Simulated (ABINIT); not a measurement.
# ZrSe2 (P-3m1) in ABINIT: settings compared

Aim: see how the results for ZrSe2 move with the level of theory and the settings. Levels: BLYP, PBE, PW91, PBEsol. Tasks: band structure, equation of state.

Everything below comes from runs of ABINIT 10.8.3 (patched build). Logs are shortened: lines on timing, memory, paths and dates and some standing lists are left out, and cuts for length are marked. The log counts tension as positive stress, the text compression.

**The experiment to reproduce.**

“Stress-Tuned Optical Transitions in Layered 1T-MX2 (M= Hf, Zr, Sn; X= S, Se) Crystals”, 2022, arxiv:2210.12074 quotes, for a bulk crystal of ZrSe2: band gap 1.2 eV (indirect).

The results are compared with them further down.

### 1 The structure

The structure is trigonal, space group P-3m1 (No. 164). Conventional cell: a = 3.798 Å, b = 3.798 Å, c = 6.192 Å, α = 90.00°, β = 90.00°, γ = 120.00°. Zr (site symmetry -3m) has 6 Se at 2.68 Å as nearest neighbours. Se (site symmetry 3m) has 3 Zr at 2.68 Å as nearest neighbours.

### 2 Band structure, BLYP

Input file run.abi:

```
# Datasets: ground state, then fixed potential
ndtset 2

# Pseudopotentials
pp_dirpath "./"
pseudos "Zr.GGA_PBE-JTH.xml, Se.GGA_PBE-JTH.xml"

# Structure
acell 3.798 3.798 6.192 Angstrom
rprim
     1.0000000000     0.0000000000     0.0000000000
    -0.5000000000     0.8660254038     0.0000000000
     0.0000000000     0.0000000000     1.0000000000
ntypat 2
znucl 40 34
natom 3
typat 1 2 2
xred
     0.0000000000     0.0000000000     0.0000000000
     0.6666666667     0.3333333333     0.7500000000
     0.3333333333     0.6666666667     0.2500000000

# Plane-wave basis
ecut 17.0
pawecutdg 34.0

# Exchange and correlation
ixc -106131

# Bands and occupations
occopt 3
tsmear 0.00183747

# SCF cycle
nstep 100

# Output
iomode 3
prtwf 0
prteig 0
prtebands 0
prtden1 1
prtvha1 1
prtvclmb1 1
prtpot1 1

# Dataset 1
kptopt1 1
ngkpt1 8 8 5
nshiftk1 1
shiftk1 0.0 0.0 0.0
nband1 16
tolvrs1 1.0e-9

# Dataset 2: bands along G-M-K-G-A-L-H-A
iscf2 -2
getden2 1
nband2 22
nbdbuf2 4
tolwfr2 1.0e-11
kptopt2 -7
ndivsm2 6
prteig2 1
kptbounds2
     0.0000000000     0.0000000000     0.0000000000
     0.5000000000     0.0000000000     0.0000000000
     0.3333333333     0.3333333333     0.0000000000
     0.0000000000     0.0000000000     0.0000000000
     0.0000000000     0.0000000000     0.5000000000
     0.5000000000     0.0000000000     0.5000000000
     0.3333333333     0.3333333333     0.5000000000
     0.0000000000     0.0000000000     0.5000000000
```

Potentials or basis: JTH PAW PBE v2.0.

Started as:

```console
$ abinit run.abi > log 2>&1
```

run.abo:

```text
.Version 10.8.3 of ABINIT
 DATASET    1 : space group P-3 m 1 (#164); Bravais hP (primitive hexag.)
================================================================================
 Values of the parameters that define the memory need for DATASET  1.
     intxc =       0    ionmov =       0      iscf =      17    lmnmax =      18
     lnmax =       6     mgfft =      45  mpssoang =       3    mqgrid =    3072
     natom =       3  nloc_mem =       2    nspden =       1   nspinor =       1
    nsppol =       1      nsym =      12    n1xccc =       1    ntypat =       2
    occopt =       3   xclevel =       2
       mpw =        1768          nfft =       40500          nkpt =          40
 PAW method is used; the additional fine FFT grid is defined by:
   mgfftf=        64    nfftf =    102400
================================================================================
================================================================================

 DATASET    2 : space group P-3 m 1 (#164); Bravais hP (primitive hexag.)
================================================================================
 Values of the parameters that define the memory need for DATASET  2.
     intxc =       0    ionmov =       0      iscf =      -2    lmnmax =      18
     lnmax =       6     mgfft =      45  mpssoang =       3    mqgrid =    3072
     natom =       3  nloc_mem =       2    nspden =       1   nspinor =       1
    nsppol =       1      nsym =      12    n1xccc =       1    ntypat =       2
    occopt =       3   xclevel =       2
       mpw =        1774          nfft =       40500          nkpt =          69
 PAW method is used; the additional fine FFT grid is defined by:
   mgfftf=        64    nfftf =    102400
================================================================================
================================================================================

--------------------------------------------------------------------------------
------------- Echo of variables that govern the present computation ------------
--------------------------------------------------------------------------------
 -outvars: echo values of preprocessed input variables --------
            acell      7.1771798262E+00  7.1771798262E+00  1.1701184172E+01 Bohr
              amu      9.12240000E+01  7.89600000E+01
             ecut      1.70000000E+01 Hartree
           getden1          0
           getden2          1
             iscf1         17
             iscf2         -2
                       outvar_i_n : Printing only first  50 k-points.
              ixc     -106131
           jdtset        1    2
                       outvar_i_n : Printing only first  50 k-points.
           kptopt1          1
           kptopt2         -7
[... 886 lines left out ...]

 Mean square residual over all n,k,spin=   50.680E-13; max=  99.962E-13
 reduced coordinates (array xred) for    3 atoms
       0.000000000000      0.000000000000      0.000000000000
       0.666666666667      0.333333333333      0.750000000000
       0.333333333333      0.666666666667      0.250000000000

 cartesian coordinates (angstrom) at end:
    1      0.00000000000000     0.00000000000000     0.00000000000000
    2      1.89900000000000     1.09638816121080     4.64400000000000
    3      0.00000000000000     2.19277632242160     1.54800000000000
 length scales=  7.177179826198  7.177179826198 11.701184171621 bohr
              =  3.798000000000  3.798000000000  6.192000000000 angstroms
 Eigenvalues (hartree) for nkpt=  69  k points:
 kpt#   1, nband= 22, wtk=  1.00000, kpt=  0.0000  0.0000  0.0000 (reduced coord)
  -1.69452   -0.88664   -0.88311   -0.88311   -0.35703   -0.31232   -0.03968    0.02904
   0.02904    0.12644    0.12644    0.12844    0.16756    0.16756    0.18708    0.28648
   0.28648    0.30972    0.32483    0.46440    0.46440    0.56221
 kpt#   2, nband= 22, wtk=  1.00000, kpt=  0.0455  0.0000  0.0000 (reduced coord)
  -1.69451   -0.88661   -0.88324   -0.88314   -0.35635   -0.31240   -0.03864    0.02797
   0.02945    0.11902    0.12306    0.12859    0.16950    0.17108    0.18826    0.28232
   0.28614    0.31420    0.33248    0.46260    0.46753    0.55925
 kpt#   3, nband= 22, wtk=  1.00000, kpt=  0.0909  0.0000  0.0000 (reduced coord)
  -1.69449   -0.88652   -0.88363   -0.88322   -0.35435   -0.31265   -0.03556    0.02511
   0.03063    0.10202    0.11542    0.12830    0.17102    0.17904    0.19201    0.27574
   0.28546    0.32667    0.34933    0.45831    0.47661    0.54786
 kpt#   4, nband= 22, wtk=  1.00000, kpt=  0.1364  0.0000  0.0000 (reduced coord)
  -1.69445   -0.88638   -0.88425   -0.88335   -0.35115   -0.31302   -0.03058    0.02135
   0.03239    0.08137    0.10669    0.12597    0.16986    0.18804    0.19745    0.27239
   0.28523    0.34432    0.36927    0.45415    0.49083    0.52029
 kpt#   5, nband= 22, wtk=  1.00000, kpt=  0.1818  0.0000  0.0000 (reduced coord)
[... 245 lines left out ...]
   0.03304    0.07940    0.08401    0.10009    0.17684    0.18008    0.21891    0.27039
   0.29131    0.37956    0.39856    0.44980    0.45527    0.50118
 kpt#  67, nband= 22, wtk=  1.00000, kpt=  0.0513  0.0513  0.5000 (reduced coord)
  -1.69449   -0.88653   -0.88361   -0.88322   -0.34503   -0.32547    0.00363    0.01657
   0.03201    0.06947    0.09986    0.11001    0.17383    0.17389    0.21046    0.28223
   0.29647    0.36224    0.38999    0.45748    0.45842    0.48515
 kpt#  68, nband= 22, wtk=  1.00000, kpt=  0.0256  0.0256  0.5000 (reduced coord)
  -1.69451   -0.88662   -0.88324   -0.88313   -0.34684   -0.32565    0.00159    0.02567
   0.03109    0.05940    0.11401    0.11748    0.16871    0.16942    0.20375    0.29452
   0.29968    0.34792    0.38406    0.45743    0.46670    0.47369
 kpt#  69, nband= 22, wtk=  1.00000, kpt=  0.0000  0.0000  0.5000 (reduced coord)
  -1.69452   -0.88665   -0.88311   -0.88311   -0.34746   -0.32572    0.00087    0.03074
   0.03074    0.05397    0.12039    0.12039    0.16659    0.16659    0.20125    0.30075
   0.30075    0.34128    0.38199    0.45650    0.47033    0.47033

== END DATASET(S) ==============================================================
================================================================================

 -outvars: echo values of variables after computation  --------
            acell      7.1771798262E+00  7.1771798262E+00  1.1701184172E+01 Bohr
           etotal1    -6.6762193784E+01
            fcart1     5.0022344679E-29  2.8880414165E-29 -0.0000000000E+00
                       5.0022344679E-29  2.8880414165E-29 -9.0190148694E-03
                      -1.0004468936E-28 -5.7760828330E-29  9.0190148694E-03
            rprim      1.0000000000E+00  0.0000000000E+00  0.0000000000E+00
                      -5.0000000000E-01  8.6602540380E-01  0.0000000000E+00
                       0.0000000000E+00  0.0000000000E+00  1.0000000000E+00
           strten1    -1.8899364078E-04 -1.8899364102E-04 -2.0035636444E-04
                       0.0000000000E+00  0.0000000000E+00  0.0000000000E+00
           xangst      0.0000000000E+00  0.0000000000E+00  0.0000000000E+00
                       1.8990000000E+00  1.0963881612E+00  4.6440000000E+00
                       3.8049734892E-17  2.1927763224E+00  1.5480000000E+00
             xred      0.0000000000E+00  0.0000000000E+00  0.0000000000E+00
                       6.6666666667E-01  3.3333333333E-01  7.5000000000E-01
                       3.3333333333E-01  6.6666666667E-01  2.5000000000E-01
 Calculation completed.
```

Run time: 84 s. Hardware: 1 thread of Arm Neoverse V1, shared host; peak memory 0.15 GiB.

Results:

```
Free energy                                           : -1816.6918 eV
Pressure                                              : 5.7 GPa
Largest force                                         : 0.464 eV/Å
Band gap on the k mesh                                : 0.46 eV, indirect (least direct gap 1.06 eV)
Band gap along the path                               : 0.43 eV, indirect (least direct gap 1.06 eV)
Valence electrons inside the program's atomic spheres : Zr 8.94; Se 4.05
```

Forces on the atoms (eV/Å):
```
Zr   0.000  0.000  0.000
Se   0.000  0.000 -0.464
Se   0.000  0.000  0.464
```

Levels at the corners of the path, in eV from the valence-band top:
```csv
point,band 10,band 11,band 12,band 13,band 14,band 15
Γ,-0.06,-0.06,0.00,1.06,1.06,1.59
M,-2.49,-2.08,-1.33,0.62,2.48,2.83
K,-2.26,-2.26,-1.70,1.72,2.58,2.58
Γ,-0.06,-0.06,0.00,1.06,1.06,1.59
A,-2.03,-0.22,-0.22,1.03,1.03,1.98
L,-2.50,-1.02,-0.95,0.43,2.47,2.81
H,-2.30,-1.99,-1.99,1.77,2.21,2.21
A,-2.03,-0.22,-0.22,1.03,1.03,1.98
```

Caveat: the PAW data sets were made with another functional, which shifts forces and pressure a little; this functional lacks dispersion, which binds the layers, so the pressure and a relaxed spacing across them are unreliable.

### 3 Equation of state, PBE

Input file run.abi:

```
ndtset 7
getwfk -1
scalecart1 3*0.9795861087
scalecart2 3*0.9864848297
scalecart3 3*0.9932883884
scalecart4 3*1.0000000000
scalecart5 3*1.0066227096
scalecart6 3*1.0131594038
scalecart7 3*1.0196128224

pp_dirpath "./"
pseudos "Zr.GGA_PBE-JTH.xml, Se.GGA_PBE-JTH.xml"

acell 3.798 3.798 6.192 Angstrom
rprim
     1.0000000000     0.0000000000     0.0000000000
    -0.5000000000     0.8660254038     0.0000000000
     0.0000000000     0.0000000000     1.0000000000
ntypat 2
znucl 40 34
natom 3
typat 1 2 2
xred
     0.0000000000     0.0000000000     0.0000000000
     0.6666666667     0.3333333333     0.7500000000
     0.3333333333     0.6666666667     0.2500000000

ecut 435.382180 eV
pawecutdg 32.0

kptopt 1
ngkpt 8 8 5
nshiftk 1
shiftk 0.0 0.0 0.0

ixc 11

nband 16
occopt 3
tsmear 0.05 eV

nstep 100
tolvrs 1.0e-9

iomode 3
prtwf 1
prtden 0
prteig 0
prtebands 0
enunit 1
```

Potentials or basis: JTH PAW PBE v2.0.

Started as:

```console
$ abinit run.abi > log 2>&1
```

It took 3.7 min on 1 thread of Arm Neoverse V1, shared host; peak memory 0.17 GiB.

Results (log left out):

* Equilibrium volume: 26.41 Å³/atom
* Bulk modulus at fixed shape and positions: 75 GPa
* Pressure derivative of the bulk modulus: 4.3

Energy against volume, from the lowest point:
| volume (Å³/atom) | energy (meV/atom) |
| --- | --- |
| 24.237 | 48.51 |
| 24.753 | 27.20 |
| 25.268 | 12.40 |
| 25.784 | 3.56 |
| 26.300 | 0.00 |
| 26.815 | 1.27 |
| 27.331 | 6.86 |

Caveat: pressures at fixed basis lie under the slope of the energies; the cell was scaled at fixed shape and fractional positions, which overstates the stiffness of a crystal with free parameters, most of all of layers and chains; this functional lacks dispersion, which binds the layers, so the pressure and a relaxed spacing across them are unreliable.

(Continued in part 2 of 2.)
